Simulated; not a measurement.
MoN: a run of the program with trial settings.

```yaml
crystal:
  lattice:
    - [2.8858438135, 0.0, 0.0]
    - [-1.4429219067, 2.4992140538, 0.0]
    - [0.0, 0.0, 2.85608]
  atoms:
    - { symbol: Mo, position: [0.0, 0.0, 0.0] }
    - { symbol: "N", position: [0.6666666667, 0.3333333333, 0.5] }
basis: {}
kpoints:
  mp_grid: { grid: [3, 3, 2] }
  band_path: { path: [[0, 0, 0], [0.5, 0, 0], [0.5, 0.5, 0.5]], npoints: 4 }
hamiltonian:
  xc: pbe
scf:
  occupations: { method: gaussian, width: 0.1 }
output:
  forces: true
  stress: true
  eigenvalues: true
```

Command:

```bash
dft run input.yaml --threads 1 --pin off --max-ram 1331MiB --backend cpu --events-out ev --progress --plain --runs-dir out
```

From the log (HF is the Harris–Foulkes energy, dr2 the density residual in eV):

```text
Pseudopotential: Mo, paw, valence charge 14, recommended cutoff 420 eV (normal)
Pseudopotential: N, paw, valence charge 5, recommended cutoff 420 eV (normal)
Crystal: 2 atoms, lattice volume = 20.599 Å³
Basis set: ecut = 420 eV, 405 PW (Γ), exchange–correlation on 40×40×40 points (8 copies of the dense FFT grid, shifted against one another)
Bands: 14, of which v1, the nominal top of the filled ones, is band 10 counted from 1 (9 counted from 0)
Symmetry: 12 space group operations
Space group: P-6m2 (ITA 187), of the structure as read, at distance tolerance 2.7e-5 Å
k-points: 6 of 18 (time reversal used)
Initial density: superposition of atomic densities, corrected by the library's trained network
SCF iter   1: HF=-5340.187485 eV  Δρ=1.62e-2  dr2=2.72e-2
SCF iter   2: HF=-5340.184214 eV  Δρ=7.81e-3  dr2=7.45e-3
SCF iter   3: HF=-5340.183557 eV  Δρ=2.15e-3  dr2=5.43e-4
SCF iter   4: HF=-5340.183451 eV  Δρ=3.55e-4  dr2=1.01e-5
SCF iter   5: HF=-5340.183465 eV  Δρ=5.28e-5  dr2=1.98e-7
SCF iter   6: F=-5340.183465 eV  HF=-5340.183465 eV  Δρ=4.14e-6  dr2=1.01e-9
SCF 1 converged in 6 iterations: F = -5340.183465 eV  dr2 = 1.01e-9
SCF converged after 6 iterations
Free energy (F): -5340.183465 eV
E sigma→0 (E₀):  -5340.171353 eV
Entropy (-TS):   -0.024224 eV (-12.112 meV/atom)
Fermi energy:    21.173189 eV
--- Forces (eV/Å), atoms counted from 1 ---
  atom   1  Mo     0.00000000     0.00000000     0.00000000
  atom   2  N      0.00000000     0.00000000    -0.00000000
--- Stress (GPa, compression-positive) ---
        9.844219       0.000000       0.000000
        0.000000       9.844219       0.000000
        0.000000       0.000000     -14.106520
  P = ⅓ Tr σ = 1.8606 GPa (18.606 kbar)
```

The inputs are trials, many of them unsound on purpose. Their numbers show the effect of the settings and aren't properties of the material.

Timing: of two timed runs behind this (PBE single point; inputs of 2 atoms), the shorter took 1.4 s of wall time and the longer 7.4 s, on one thread (processor not recorded). The program was a development build.
